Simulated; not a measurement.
# ZnGaAsSe: the cell at several levels of theory, part 3 of 3

Plane waves. Earlier steps stand in the parts before.

**4. Relaxation with PBEsol**

It starts from the cell of step 2.

The input, input.yaml:

```yaml
crystal:
  lattice:
    - [2.0281314638, 1.1709422466, 6.6484249528]
    - [-2.0281314638, 1.1709422466, 6.6484249528]
    - [0.0, -2.3418844932, 6.6484249528]
  atoms:
    - { symbol: Zn, position: [0.0021057596, 0.0021057596, 0.0021057596] }
    - { symbol: Ga, position: [0.4983622, 0.4983622, 0.4983622] }
    - { symbol: As, position: [0.1254264565, 0.1254264565, 0.1254264565] }
    - { symbol: Se, position: [0.6241065839, 0.6241065839, 0.6241065839] }
kpoints:
  mp_grid: { grid: [6, 6, 6] }
hamiltonian:
  xc: pbesol
scf:
  occupations: { method: fermi_dirac, width: 0.02 }
relax:
  f_tol: 0.005
  cell: {}
```

Launch:

```
> dft run input.yaml --threads 2 --pin off --max-ram 2211MiB --backend cpu --events-out ev --progress --plain --runs-dir out
```

Standard output:

```text
Warning: RAYON_NUM_THREADS=2 ignored (pool sized by the plan → 2); use --threads N
basis.fft_grid_basis auto: the FFT boxes are laid along the combinations [[1, 0, -1], [0, 1, -1], [0, 0, 1]] of the cell's own vectors, 4.056, 4.056 and 7.049 Å long. The dense box has 30×30×48 points. Along the cell's own vectors, as sized, it would have 48×48×48, 2.56 times as many. Of the 6 symmetry operations that the crystal satisfies within crystal.symmetry.tolerance (time reversal apart; of a slab, those that keep its plane) the dense box along the cell's own vectors carries 6, and the one as laid loses 4 of those. basis.fft_grid_basis: typed keeps the cell's own vectors: state it where this run's energies or levels are differenced outside the engine with another run's, or held beside a run that keeps those vectors.
Engine: dft, x86_64-unknown-linux-gnu
Pseudopotentials: kind: paw
Pseudopotential: Zn, paw, valence charge 12, recommended cutoff 420 eV (normal), Zn.paw
Pseudopotential: Ga, paw, valence charge 13, recommended cutoff 420 eV (normal), Ga.paw
Pseudopotential: As, paw, valence charge 15, recommended cutoff 420 eV (normal), As.paw
Pseudopotential: Se, paw, valence charge 16, recommended cutoff 420 eV (normal), Se.paw
Functional definition: PBEsol
  exchange = pbesol_x
  correlation = pbesol_c
Crystal: 4 atoms, lattice volume = 94.733 Å³
Basis set: ecut = 420 eV, 1853 PW (Γ), FFT grids on a1−a3, a2−a3, a3, exchange–correlation on 60×60×96 points (8 copies of the dense FFT grid, shifted against one another)
Bands: 34, of which v1, the nominal top of the filled ones, is band 28 counted from 1 (27 counted from 0)
Symmetry: 6 space group operations
Space group: R3m (ITA 160), of the structure as read, at distance tolerance 4.6e-5 Å
k-points: 32 of 216 (time reversal used)
Non-local potential: Zn, projectors of the file, l = 0: 2, l = 1: 2, l = 2: 3, l = 3: 1
Non-local potential: Ga, projectors of the file, l = 0: 2, l = 1: 2, l = 2: 3, l = 3: 1
Non-local potential: As, projectors of the file, l = 0: 2, l = 1: 2, l = 2: 3, l = 3: 1
Non-local potential: Se, projectors of the file, l = 0: 2, l = 1: 2, l = 2: 3, l = 3: 1
PAW form: soft (Blöchl's): semilocal exchange-correlation on the pseudo side does not see the compensation charge
PAW frozen core: Zn, regenerated for the run's functional, and the local potential with it (the file was generated under x = pbe(κ = 0.804, μ = 0.2195149727645171), c = pbe(β = 0.06672455060314922))
PAW frozen core: Ga, regenerated for the run's functional, and the local potential with it (the file was generated under x = pbe(κ = 0.804, μ = 0.2195149727645171), c = pbe(β = 0.06672455060314922))
PAW frozen core: As, regenerated for the run's functional, and the local potential with it (the file was generated under x = pbe(κ = 0.804, μ = 0.2195149727645171), c = pbe(β = 0.06672455060314922))
PAW frozen core: Se, regenerated for the run's functional, and the local potential with it (the file was generated under x = pbe(κ = 0.804, μ = 0.2195149727645171), c = pbe(β = 0.06672455060314922))
PAW one-centre angular grid: Zn, 590 points (default); XC on 64 Gauss nodes
PAW one-centre angular grid: Ga, 590 points (default); XC on 64 Gauss nodes
PAW one-centre angular grid: As, 590 points (default); XC on 64 Gauss nodes
PAW one-centre angular grid: Se, 590 points (default); XC on 64 Gauss nodes
Initial density: superposition of atomic densities (neutral atoms: chi_scale 0, normalization atom), corrected by the library's trained network
Initial wavefunctions: pseudopotential atomic-orbital guess
Functional: x = pbesol(κ = 0.804, μ = 0.12345679012345678), c = pbesol(β = 0.046)
SCF iter   1: F=—  HF=-17263.176756 eV  |F-HF|=—  |Δ(HF+E_count)|=         —  Δρ=3.47e-3  dr2=1.55e-2  ethr=1.77e-3  ⟨swp⟩=6.1  Hψ=4494  notcnv=0
preconditioner: auto → Resta (q_TF=auto, 2.499 Å⁻¹)  ε∞=4.3  [insulator: Δε(μ)=0.438 eV  Ē_g=12.608 eV  σ=0.020 eV  W_gap=1.00  n_scr=28 (ndim 8)  ℏωp=22.9 eV  f_vac=0.114  D(μ)=0.00/eV (n_scr^D=0)  ε∞_Penn≈4.3]
SCF iter   2: F=—  HF=-17263.171428 eV  |F-HF|=—  |Δ(HF+E_count)|=   5.33e-3  Δρ=1.42e-3  dr2=3.12e-3  ethr=2.77e-5  ⟨swp⟩=2.0  Hψ=1842  notcnv=0  defer=46
SCF iter   3: F=—  HF=-17263.170993 eV  |F-HF|=—  |Δ(HF+E_count)|=   4.35e-4  Δρ=1.05e-3  dr2=1.05e-3  ethr=5.57e-6  ⟨swp⟩=2.0  Hψ=1764  notcnv=0  defer=46
SCF iter   4: F=—  HF=-17263.170773 eV  |F-HF|=—  |Δ(HF+E_count)|=   2.20e-4  Δρ=3.37e-4  dr2=1.57e-4  ethr=1.87e-6  ⟨swp⟩=2.0  Hψ=1385  notcnv=0  defer=46
SCF iter   5: F=—  HF=-17263.170831 eV  |F-HF|=—  |Δ(HF+E_count)|=   5.85e-5  Δρ=1.14e-4  dr2=1.96e-5  ethr=2.80e-7  ⟨swp⟩=2.0  Hψ=1618  notcnv=0  defer=46
SCF iter   6: F=—  HF=-17263.170854 eV  |F-HF|=—  |Δ(HF+E_count)|=   2.26e-5  Δρ=9.98e-5  dr2=5.74e-6  ethr=3.51e-8  ⟨swp⟩=2.0  Hψ=1618  notcnv=0  defer=46
SCF iter   7: F=—  HF=-17263.170852 eV  |F-HF|=—  |Δ(HF+E_count)|=   1.68e-6  Δρ=2.23e-5  dr2=3.17e-7  ethr=1.02e-8  ⟨swp⟩=2.0  Hψ=1618  notcnv=0  defer=46
SCF iter   8: F=-17263.170853 eV  HF=-17263.170853 eV  |F-HF|=1.76e-8  |Δ(HF+E_count)|=   6.88e-7  Δρ=5.33e-6  dr2=1.58e-8  ethr=1.79e-10  ⟨swp⟩=4.0  Hψ=3880  notcnv=0
SCF 1 converged in 8 iterations: F = -17263.170853 eV  dr2 = 1.58e-8
relax step   1: F+E_penalty+E_count = -17263.17085298 eV  Δ(F+E_penalty+E_count) = +0.000e0 eV  max|allowed force component| = 2.009e-2 eV/Å  Δτ_max = 0.0000 Å  P = -2.919 GPa  Ω = 94.733 Å³  (8 SCF iters, dr2 threshold 1.00e-7 eV, accepted)
Crystal: 4 atoms, lattice volume = 90.826 Å³
Basis set: ecut = 420 eV, 1779 PW (Γ), FFT grids on a1−a3, a2−a3, a3, exchange–correlation on 60×60×96 points (8 copies of the dense FFT grid, shifted against one another)
Initial density: handed on by an earlier stage of this run
Initial wavefunctions: those handed on with the density
iter 1 solved again at ethr=1.70e-5 eV; its pass at ethr=3.10e-3 eV (dr2=9.53e-3 eV) is discarded
SCF iter   1: F=—  HF=-17263.216900 eV  |F-HF|=—  |Δ(HF+E_count)|=         —  Δρ=2.00e-3  dr2=9.56e-3  ethr=1.70e-5  ⟨swp⟩=2.0  Hψ=5171  notcnv=0
preconditioner: auto → Resta (q_TF=auto, 2.517 Å⁻¹)  ε∞=4.3  [insulator: Δε(μ)=0.705 eV  Ē_g=12.834 eV  σ=0.020 eV  W_gap=1.00  n_scr=28 (ndim 8)  ℏωp=23.4 eV  f_vac=0.082  D(μ)=0.00/eV (n_scr^D=0)  ε∞_Penn≈4.3]
SCF iter   2: F=—  HF=-17263.214854 eV  |F-HF|=—  |Δ(HF+E_count)|=   2.05e-3  Δρ=1.02e-3  dr2=2.58e-3  ethr=1.70e-5  ⟨swp⟩=2.1  Hψ=1376  notcnv=0
SCF iter   3: F=—  HF=-17263.214225 eV  |F-HF|=—  |Δ(HF+E_count)|=   6.29e-4  Δρ=4.84e-4  dr2=2.80e-4  ethr=4.60e-6  ⟨swp⟩=3.1  Hψ=2181  notcnv=0
SCF iter   4: F=—  HF=-17263.214138 eV  |F-HF|=—  |Δ(HF+E_count)|=   8.73e-5  Δρ=2.30e-4  dr2=5.54e-5  ethr=5.00e-7  ⟨swp⟩=2.0  Hψ=1824  notcnv=0
SCF iter   5: F=—  HF=-17263.214139 eV  |F-HF|=—  |Δ(HF+E_count)|=   1.69e-6  Δρ=1.28e-4  dr2=1.28e-5  ethr=9.89e-8  ⟨swp⟩=3.0  Hψ=2049  notcnv=0
SCF iter   6: F=—  HF=-17263.214138 eV  |F-HF|=—  |Δ(HF+E_count)|=   1.06e-6  Δρ=4.09e-5  dr2=1.55e-6  ethr=2.28e-8  ⟨swp⟩=2.0  Hψ=1822  notcnv=0
SCF iter   7: F=—  HF=-17263.214140 eV  |F-HF|=—  |Δ(HF+E_count)|=   1.62e-6  Δρ=1.99e-5  dr2=2.51e-7  ethr=7.14e-10  ⟨swp⟩=4.1  Hψ=3919  notcnv=0
SCF iter   8: F=-17263.214140 eV  HF=-17263.214140 eV  |F-HF|=3.34e-8  |Δ(HF+E_count)|=   6.20e-8  Δρ=5.47e-6  dr2=1.97e-8  ethr=4.48e-10  ⟨swp⟩=4.0  Hψ=3904  notcnv=0
SCF 2 converged in 8 iterations: F = -17263.214140 eV  dr2 = 1.97e-8
relax step   2: F+E_penalty+E_count = -17263.21413985 eV  Δ(F+E_penalty+E_count) = -4.329e-2 eV  max|allowed force component| = 3.334e-2 eV/Å  Δτ_max = 0.0035 Å  P = -0.453 GPa  Ω = 90.826 Å³  energy of the carried Pulay correction = +9.167e-4 eV  (8 SCF iters, dr2 threshold 4.00e-7 eV, accepted)
Crystal: 4 atoms, lattice volume = 90.139 Å³
iter 1 solved again at ethr=6.57e-7 eV; its pass at ethr=3.10e-3 eV (dr2=3.68e-4 eV) is discarded
SCF iter   1: F=—  HF=-17263.215380 eV  |F-HF|=—  |Δ(HF+E_count)|=         —  Δρ=4.76e-4  dr2=3.52e-4  ethr=6.57e-7  ⟨swp⟩=2.0  Hψ=5075  notcnv=0
preconditioner: auto → Resta (q_TF=auto, 2.520 Å⁻¹)  ε∞=4.3  [insulator: Δε(μ)=0.737 eV  Ē_g=12.858 eV  σ=0.020 eV  W_gap=1.00  n_scr=28 (ndim 8)  ℏωp=23.5 eV  f_vac=0.087  D(μ)=0.00/eV (n_scr^D=0)  ε∞_Penn≈4.3]
SCF iter   2: F=—  HF=-17263.215307 eV  |F-HF|=—  |Δ(HF+E_count)|=   7.29e-5  Δρ=2.26e-4  dr2=9.09e-5  ethr=6.29e-7  ⟨swp⟩=2.0  Hψ=1178  notcnv=0
SCF iter   3: F=—  HF=-17263.215288 eV  |F-HF|=—  |Δ(HF+E_count)|=   1.91e-5  Δρ=1.22e-4  dr2=1.24e-5  ethr=1.62e-7  ⟨swp⟩=3.0  Hψ=1984  notcnv=0
SCF iter   4: F=—  HF=-17263.215284 eV  |F-HF|=—  |Δ(HF+E_count)|=   3.76e-6  Δρ=5.09e-5  dr2=2.59e-6  ethr=2.22e-8  ⟨swp⟩=2.0  Hψ=1664  notcnv=0
SCF iter   5: F=—  HF=-17263.215284 eV  |F-HF|=—  |Δ(HF+E_count)|=   3.16e-8  Δρ=2.19e-5  dr2=4.75e-7  ethr=4.63e-9  ⟨swp⟩=2.0  Hψ=1461  notcnv=0
SCF iter   6: F=-17263.215284 eV  HF=-17263.215284 eV  |F-HF|=4.76e-8  |Δ(HF+E_count)|=   3.46e-8  Δρ=7.04e-6  dr2=5.00e-8  ethr=7.14e-10  ⟨swp⟩=4.0  Hψ=3899  notcnv=0
SCF 3 converged in 6 iterations: F = -17263.215284 eV  dr2 = 5.00e-8
relax step   3: F+E_penalty+E_count = -17263.21528426 eV  Δ(F+E_penalty+E_count) = -1.144e-3 eV  max|allowed force component| = 7.384e-3 eV/Å  Δτ_max = 0.0039 Å  P = +0.043 GPa  Ω = 90.139 Å³  energy of the carried Pulay correction = +1.082e-3 eV  (6 SCF iters, dr2 threshold 4.00e-7 eV, accepted)
Crystal: 4 atoms, lattice volume = 90.197 Å³
iter 1 solved again at ethr=7.21e-9 eV; its pass at ethr=3.10e-3 eV (dr2=4.04e-6 eV) is discarded
SCF iter   1: F=—  HF=-17263.215278 eV  |F-HF|=—  |Δ(HF+E_count)|=         —  Δρ=5.34e-5  dr2=3.86e-6  ethr=7.21e-9  ⟨swp⟩=2.0  Hψ=4921  notcnv=0
preconditioner: auto → Resta (q_TF=auto, 2.520 Å⁻¹)  ε∞=4.3  [insulator: Δε(μ)=0.730 eV  Ē_g=12.854 eV  σ=0.020 eV  W_gap=1.00  n_scr=28 (ndim 8)  ℏωp=23.5 eV  f_vac=0.088  D(μ)=0.00/eV (n_scr^D=0)  ε∞_Penn≈4.3]
SCF iter   2: F=—  HF=-17263.215282 eV  |F-HF|=—  |Δ(HF+E_count)|=   3.44e-6  Δρ=2.44e-5  dr2=9.28e-7  ethr=6.90e-9  ⟨swp⟩=2.1  Hψ=1205  notcnv=0
SCF iter   3: F=—  HF=-17263.215281 eV  |F-HF|=—  |Δ(HF+E_count)|=   2.29e-7  Δρ=1.45e-5  dr2=1.46e-7  ethr=1.66e-9  ⟨swp⟩=2.5  Hψ=1984  notcnv=0
SCF iter   4: F=—  HF=-17263.215281 eV  |F-HF|=—  |Δ(HF+E_count)|=   6.19e-8  Δρ=4.97e-6  dr2=2.13e-8  ethr=2.61e-10  ⟨swp⟩=2.0  Hψ=1440  notcnv=0
SCF iter   5: F=-17263.215281 eV  HF=-17263.215281 eV  |F-HF|=1.93e-9  |Δ(HF+E_count)|=   2.92e-9  Δρ=1.68e-6  dr2=3.19e-9  ethr=1.27e-11  ⟨swp⟩=4.0  Hψ=3925  notcnv=0
SCF 4 converged in 5 iterations: F = -17263.215281 eV  dr2 = 3.19e-9
relax step   4: F+E_penalty+E_count = -17263.21528123 eV  Δ(F+E_penalty+E_count) = +3.034e-6 eV  max|allowed force component| = 9.896e-4 eV/Å  Δτ_max = 0.0006 Å  P = +0.000 GPa  Ω = 90.197 Å³  energy of the carried Pulay correction = +1.068e-3 eV  (5 SCF iters, dr2 threshold 7.12e-9 eV, accepted)
Basis set: ecut = 420 eV, 1779 PW (Γ), FFT grids on a1−a3, a2−a3, a3, exchange–correlation on 54×54×96 points (8 copies of the dense FFT grid, shifted against one another)
Initial wavefunctions: pseudopotential atomic-orbital guess (no wavefunctions were taken with the density)
iter 1 solved again at ethr=1.81e-7 eV; its pass at ethr=3.10e-3 eV (dr2=1.01e-4 eV) is discarded
SCF iter   1: F=—  HF=-17263.214212 eV  |F-HF|=—  |Δ(HF+E_count)|=         —  Δρ=5.32e-5  dr2=7.30e-7  ethr=1.81e-7  ⟨swp⟩=2.8  Hψ=6876  notcnv=0
SCF iter   2: F=—  HF=-17263.214219 eV  |F-HF|=—  |Δ(HF+E_count)|=   6.59e-6  Δρ=7.19e-5  dr2=2.28e-6  ethr=1.30e-9  ⟨swp⟩=2.0  Hψ=1986  notcnv=0
SCF iter   3: F=—  HF=-17263.214219 eV  |F-HF|=—  |Δ(HF+E_count)|=   8.78e-8  Δρ=1.59e-5  dr2=9.51e-8  ethr=1.30e-9  ⟨swp⟩=2.0  Hψ=1655  notcnv=0
SCF iter   4: F=—  HF=-17263.214219 eV  |F-HF|=—  |Δ(HF+E_count)|=   1.55e-7  Δρ=4.21e-6  dr2=1.12e-8  ethr=1.70e-10  ⟨swp⟩=3.0  Hψ=2125  notcnv=0
SCF iter   5: F=—  HF=-17263.214219 eV  |F-HF|=—  |Δ(HF+E_count)|=   7.56e-9  Δρ=2.01e-6  dr2=1.60e-9  ethr=1.99e-11  ⟨swp⟩=2.0  Hψ=1984  notcnv=0
SCF iter   6: F=—  HF=-17263.214219 eV  |F-HF|=—  |Δ(HF+E_count)|=   4.03e-9  Δρ=7.54e-7  dr2=2.96e-10  ethr=2.85e-12  ⟨swp⟩=2.1  Hψ=1981  notcnv=0
SCF iter   7: F=-17263.214219 eV  HF=-17263.214219 eV  |F-HF|=2.55e-11  |Δ(HF+E_count)|=  1.46e-10  Δρ=2.39e-7  dr2=2.78e-11  ethr=1.00e-12  ⟨swp⟩=3.1  Hψ=4967  notcnv=0
SCF 5 converged in 7 iterations: F = -17263.214219 eV  dr2 = 2.78e-11
relax step   5: F+E_penalty+E_count = -17263.21421867 eV  Δ(F+E_penalty+E_count) = +1.063e-3 eV  max|allowed force component| = 8.497e-4 eV/Å  Δτ_max = 0.0000 Å  P = -0.001 GPa  Ω = 90.197 Å³  stress off target by 2.65e-3 GPa  SCF on the basis re-selected at this cell (its energy is not comparable with the rows above)  (7 SCF iters)
basis re-selected at this cell: Δ(F+E_penalty+E_count) = +1.063e-3 eV, ΔP = -0.001 GPa vs the last step (what re-selecting the basis moved, of the pressure what is left beyond the Pulay correction that the steps carried, after the strain that the cell walked since its last selection, with what the two solves' SCF thresholds leave and, on support functions, any second-order correction that the steps lacked; it is no measure of the basis error at this ecutwfc). The dense FFT grid was sized anew with the basis: this SCF ran on 27×27×48 points, the steps before it on 30×30×48, so part of this shift can come from that change (see relax.cell in the input reference). This SCF's stress stands 2.65e-3 GPa from its target on what of the cell is left free (relax.cell.stress_tol is 5.00e-2 GPa) and its largest allowed force component is 8.50e-4 eV/Å (relax.f_tol is 5.00e-3 eV/Å): within both
SCF converged after 7 iterations
Free energy (F): -17263.214219 eV
Harris-Foulkes:  -17263.214219 eV  (|F-HF|=2.55e-11)
Internal energy: -17263.214219 eV  (E = F + TS)
E sigma→0 (E₀):  -17263.214219 eV
Fermi energy:    7.908748 eV
--- Per-component energies (eV) ---
  E_band       = -699.499078
  E_kinetic    = 469.673661
  E_local      = -8296.714081  (includes V_loc(G=0)·N_el)
  E_nonlocal   = -219.952696
  E_hartree    = 3997.109072
  E_xc         = -386.358097
  E_vxc        = -288.189856  (∫ρ·V_xc dr)
  E_paw        = -7401.305297  (= ΣΔE_a)
  E_vpaw       = -358.533503  (= ΣTr[D̂ρ^β])
  E_aug_tail   = -0.001036  (compensation charges beyond the density's cutoff)
  E_ewald      = -5429.300957
  E_core_change = 3.635212  (= ΣΔE_core)
  E_smearing   = -0.000000  (= −TS)
  E_closure    = 0.000000  (closes the sum)
  Σ components = -17263.214219   (vs F -17263.214219, Δ=0.00e0)
--- Forces (eV/Å), atoms counted from 1 ---
  atom   1  Zn    -0.00000000     0.00000000    -0.00042945
  atom   2  Ga    -0.00000000     0.00000000     0.00009950
  atom   3  As    -0.00000000    -0.00000000    -0.00051989
  atom   4  Se     0.00000000    -0.00000000     0.00084970
  max |Σ_I F_I| component: 1.41e-7 eV/Å
--- Stress (GPa, compression-positive) ---
       -0.002652       0.000000       0.000000
        0.000000      -0.002652      -0.000000
        0.000000      -0.000000       0.001356
  P = ⅓ Tr σ = -0.0013 GPa (-0.013 kbar)
--- Relaxed structure (4 steps of the walk, 4 accepted, 1 SCFs on fresh bases) ---
  F+E_penalty+E_count = -17263.21421867 eV   max|allowed force component| = 8.497e-4 eV/Å   (the final SCF, on the basis selected at the relaxed cell)
  cell:  # Å, volume = 90.1975 Å³
    - [1.9955952566118937, 1.1521574585984178, 6.538207775381698]
    - [-1.9955952566118937, 1.1521574585984178, 6.538207775381698]
    - [-5.2768022376899856e-34, -2.3043149171968356, 6.538207775381698]
  atoms:
    - { symbol: Zn, position: [0.0019344060651857726, 0.0019344060651857726, 0.0019344060651857726] }
    - { symbol: Ga, position: [0.4984427736974743, 0.4984427736974743, 0.4984427736974743] }
    - { symbol: As, position: [0.12529275846252005, 0.12529275846252005, 0.12529275846252005] }
    - { symbol: Se, position: [0.6243310617748197, 0.6243310617748197, 0.6243310617748197] }
```

Wall time 21 s (2 threads of Intel Xeon Platinum 8488C (Sapphire Rapids), shared host); peak memory 0.5 GiB.

Step by step:

```
step  energy change (meV/atom)  largest force (eV/Å)  pressure (GPa)  volume (Å³/atom)
   1                       0.0                0.0201           -2.92            23.683
   2                     -10.8                0.0333           -0.45            22.706
   3                     -11.1                0.0074            0.04            22.535
   4                     -11.1                0.0010            0.00            22.549
   5                     -10.8                0.0008            0.00            22.549
```

Step 5 solves the same cell on a plane-wave basis chosen anew, so the energy can jump there without a move.

The table lists every geometry solved, with passes on a fresh basis, whose energies don't compare exactly with the rows above.

|  | before | after | change |
| --- | --- | --- | --- |
| a (Å) | 4.056 | 3.991 | -1.60 % |
| c (Å) | 19.945 | 19.615 | -1.66 % |
| volume (Å³/atom) | 23.683 | 22.549 | -4.79 % |
| shortest distance (Å) | 2.460 | 2.420 | -1.63 % |
| space group | R3m | R3m | same |

**5. The cells side by side**

This closing draws on all 3 parts.

```
 level  a (Å)   c (Å)  volume (Å³/atom)  space group  SCF geometries
   PBE  4.056  19.945            23.683          R3m               4
r2SCAN  4.003  19.700            22.783          R3m               5
PBEsol  3.991  19.615            22.549          R3m               5
```

What this shows: The first relaxation changed the volume by +0.1 % from the start. PBEsol gives the smallest cell and PBE the largest; they differ by 5.0 % in volume, a mean of 1.6 % in length.
